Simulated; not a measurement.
## NbCl4: energy from the work of forces and stress

```
CELL_PARAMETERS angstrom
5.91162 -3.41150 0.00000
5.91162 3.41150 0.00000
-5.39999 0.00000 6.09095
ATOMIC_POSITIONS crystal
Nb 0.77802 0.22198 0.00000
Nb 0.22198 0.77802 0.00000
Cl 0.66734 0.66734 0.14286
Cl 0.33266 0.33266 0.85714
Cl 0.77931 0.26673 0.30194
Cl 0.73327 0.22069 0.69806
Cl 0.22069 0.73327 0.69806
Cl 0.26673 0.77931 0.30194
Cl 0.21320 0.21320 0.18507
Cl 0.78680 0.78680 0.81493
```

The calculation used DFT PBE+D3(BJ), scalar-relativistic, plane waves, PAW.

Plane waves to 420 eV, a k mesh through Γ of 6×6×6 on the computed 10-atom cell and Gaussian smearing (0.02 eV); no spin polarisation.

At the start the stress (GPa, compression positive, xx yy zz yz xz xy) is 3.68 3.59 3.51 0.00 0.57 0.00 and the forces (eV/Å) are Nb1 (0.00, -1.03, 0.00); Nb2 (0.00, 1.03, 0.00); Cl3 (1.52, 0.00, 1.17); Cl4 (-1.52, 0.00, -1.17); Cl5 (-0.29, -0.06, 0.43); Cl6 (0.29, -0.06, -0.43); Cl7 (0.29, 0.06, -0.43); Cl8 (-0.29, 0.06, 0.43); Cl9 (0.23, 0.00, 0.15); Cl10 (-0.23, 0.00, -0.15). Each variant moves atoms by u and then strains the cell by ε, so an atom ends at (r + u)(1 + ε); shears are tensor components, each standing twice in ε. The starting volume is 245.68 Å³.

Variant 1: strain (xx yy zz yz xz xy, %) -1.03 -1.21 -1.29 -0.28 0.50 0.19, moves (Å) Nb1 (0.146, -0.054, 0.130); Nb2 (0.033, 0.005, -0.179); Cl3 (-0.085, -0.023, -0.044); Cl4 (-0.029, -0.030, 0.047); Cl5 (-0.038, -0.013, -0.107); Cl6 (-0.027, 0.186, 0.066); Cl7 (0.094, 0.121, 0.060); Cl8 (-0.067, -0.015, -0.084); Cl9 (0.010, -0.175, 0.114); Cl10 (-0.036, -0.001, -0.003). There the stress is 8.11 7.87 10.42 1.30 -3.17 -0.04 GPa and the forces (eV/Å) are Nb1 (-1.78, -1.98, -1.86); Nb2 (-2.72, 0.23, 3.51); Cl3 (3.10, 1.41, 2.66); Cl4 (-1.47, -0.17, -1.60); Cl5 (-1.35, -0.01, 1.79); Cl6 (0.87, -0.48, -1.63); Cl7 (2.66, -0.09, -3.27); Cl8 (-0.03, 0.24, 0.52); Cl9 (0.33, 0.32, 0.09); Cl10 (0.40, 0.53, -0.20).

Variant 2: strain (xx yy zz yz xz xy, %) 0.27 3.55 10.91 1.17 3.16 4.34, moves (Å) Nb1 (0.004, -0.014, 0.004); Nb2 (-0.006, -0.008, -0.019); Cl3 (-0.019, 0.027, 0.003); Cl4 (-0.016, -0.015, 0.012); Cl5 (0.000, 0.026, -0.004); Cl6 (0.028, 0.000, -0.043); Cl7 (-0.023, -0.014, 0.025); Cl8 (0.035, 0.009, 0.009); Cl9 (-0.006, 0.006, 0.015); Cl10 (0.004, -0.015, -0.002). There the stress is -1.44 -3.31 -7.21 -1.40 0.73 -3.31 GPa and the forces (eV/Å) are Nb1 (-0.04, -0.49, -0.38); Nb2 (0.00, 0.68, 0.58); Cl3 (0.69, -1.09, -0.15); Cl4 (-0.47, 0.77, 0.10); Cl5 (0.35, -0.04, -1.07); Cl6 (-0.52, -0.32, 1.38); Cl7 (-0.04, -0.02, 0.66); Cl8 (0.11, 0.35, -0.98); Cl9 (-0.65, -0.61, -1.18); Cl10 (0.57, 0.77, 1.05).

Variant 3: strain (xx yy zz yz xz xy, %) -1.19 -4.78 -2.37 1.17 -1.21 0.96, moves (Å) Nb1 (-0.025, -0.019, -0.006); Nb2 (0.025, 0.019, 0.006); Cl3 (-0.003, -0.021, 0.054); Cl4 (0.003, 0.021, -0.054); Cl5 (-0.061, -0.022, -0.029); Cl6 (0.035, -0.058, 0.027); Cl7 (0.061, 0.022, 0.029); Cl8 (-0.035, 0.058, -0.027); Cl9 (-0.056, -0.005, 0.005); Cl10 (0.056, 0.005, -0.005). There the stress is 10.49 15.66 9.57 -1.59 3.48 -1.56 GPa and the forces (eV/Å) are Nb1 (0.10, 0.02, 0.00); Nb2 (-0.10, -0.02, 0.00); Cl3 (2.30, -0.64, 1.90); Cl4 (-2.30, 0.64, -1.90); Cl5 (-0.51, 0.18, 0.87); Cl6 (0.51, 0.31, -0.80); Cl7 (0.51, -0.18, -0.87); Cl8 (-0.51, -0.31, 0.80); Cl9 (2.16, -0.35, 1.77); Cl10 (-2.16, 0.35, -1.77).

Problem. Estimate each change of free energy from forces and stresses by the trapezoid rule along the path (r + tu)(1 + tε), t from 0 to 1, and compare with the computed change.

Solution. The derivative of the energy along the path is −F·u(1 + tε) for the atoms and −V σ(1 + tε)⁻¹ : ε for the cell, with F, σ and V taken at t (σ positive in compression; 1 eV/Å³ = 160.2 GPa). Averaging t = 0 and t = 1 gives, in meV per atom:
```csv
variant,work on atoms,work on cell,sum,computed
1,107.0,35.8,142.8,142.0
2,8.0,51.5,59.5,78.8
3,-5.4,116.6,111.2,104.8
```

The rule is exact for a quadratic energy surface and overshoots a term ct³ by c/2, so the difference between the last two columns measures the net anharmonic part along the path (terms of opposite sign can cancel, and the finite basis adds a little): 1 to 24 % here. The largest difference belongs to a path far outside the harmonic range.

Cost: 4 runs of about 14 core-minutes in all, on Arm Neoverse N1 (shared hosts).